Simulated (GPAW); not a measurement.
Runs of GPAW 26.7.0 on AlN. It takes space group P6_3mc (No. 186, hexagonal). Conventional cell: a = 3.113 Å, b = 3.113 Å, c = 4.981 Å, α = 90.00°, β = 90.00°, γ = 120.00°. Al (site symmetry 3m) is surrounded by 4 N at 1.89 Å. N (site symmetry 3m) has 4 Al at 1.89 Å as nearest neighbours. 

```csv
task,level,potentials or basis,cell,cutoff (eV),maxiter,band path,band points,optimizer,fmax,other keys,gap on the mesh (eV),pressure (GPa),largest force (eV/Å)
single point,PBE,"GPAW PAW data sets (gpaw-data 1.2.1), pw",as given,900,75,-,-,-,-,"several, not listed",4.23,5.1,0.13
band structure,r4SCAN,"GPAW PAW data sets (gpaw-data 1.2.1), pw",as given,800,150,"GMKGALHA,LM,KH",100,-,-,-,(a),-0.8,-
band structure,BEEF-vdW,"GPAW PAW data sets (gpaw-data 1.2.1), pw",as given,800,150,"GMKGALHA,LM,KH",80,-,-,-,4.42,-,0.13
band structure,mBEEF,"GPAW PAW data sets (gpaw-data 1.2.1), pw",as given,800,150,"GMKGALHA,LM,KH",60,-,-,-,5.04,(c),0.12
relaxation of cell and atoms,PW91,"PAW data sets generated in the run's folder for this functional, pw",relaxed,800,150,-,-,FIRE,0.05 eV/Å,-,(b),-0.5,0.03
```

Alike in all rows: no spin polarisation; k mesh 7 × 7 × 4; smearing fermi-dirac 0.05 eV.

Fill in the values left out.

(a) 4.88; (b) 4.05; (c) -1.4.

Caveats: the PAW data sets were made with another functional, which shifts forces and pressure a little (some runs); the forces don't sum to zero, a sign of grid noise (some runs); the real-space grid changes only in steps as the cell moves (some runs).

Wall time of the runs with 4 atoms in the input: PBE single point, 32 s; BEEF-vdW band structure, 71 s; mBEEF band structure, 1.9 min; r4SCAN band structure, 4 min; PW91 cell relaxation, 4.5 min. They ran on one thread of various Arm Neoverse and Intel Xeon processors. This isn't a like-for-like benchmark. The hosts were shared with other jobs, which can slow a run.
